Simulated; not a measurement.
## TaN under changes of volume

One of the cells (10.813 Å³/atom); the others are scaled copies at fixed shape and fractional positions:

```
CELL_PARAMETERS angstrom
0.00000 2.21132 2.21132
2.21132 0.00000 2.21132
2.21132 2.21132 0.00000
ATOMIC_POSITIONS crystal
Ta 0.50000 0.50000 0.50000
N 0.00000 0.00000 0.00000
```

The cell comes from a database or a generator and needn't be the stable form of this composition.

```yaml
Program: an electronic-structure code
Functional: r2SCAN
Potentials_or_basis: all-electron LAPW, scalar-relativistic
Cutoff: 355 eV (chosen from the basis error)
Basis_error_allowed: 0.001 eV/atom
k_mesh: 10 × 10 × 10
Occupations: fermi-dirac, width 0.05 eV
Spin: no spin polarisation
```

```tsv
volume (Å³/atom)	energy over the lowest point (meV/atom)	pressure (GPa)
10.164	22.76	16.8
10.381	5.97	8.3
10.597	0.00	0.7
10.813	?	?
11.030	16.18	-12.2
11.246	36.42	-17.6
11.462	63.66	-22.5
```

Task: What does the run at 10.813 Å³/atom give?

Result: Energy over the lowest point 3.74 meV/atom; pressure -6.1 GPa.

Worked out: A Birch-Murnaghan fit of order 3 (a polynomial in V^(-2/3)) to the other rows has its minimum at 10.62 Å³/atom with B0 = V·E''(V) = 348 GPa and B' = 4.2. It gives 3.72 meV/atom at 10.813 Å³/atom, against the run's 3.74, and -dE/dV = -6.1 GPa, against -6.1.

Energies are extrapolated to zero smearing.

Cost: 7 timed runs behind this (r2SCAN single point; inputs of 2 atoms) took 16 to 17 s of wall time each (median 17 s), on one thread of Arm Neoverse V1. Launch command: `dft run input.yaml --threads 1 --pin off --max-ram 3072MiB --backend cpu --events-out ev --progress --plain --runs-dir out`. The hosts were shared with other jobs. The program was a development build.
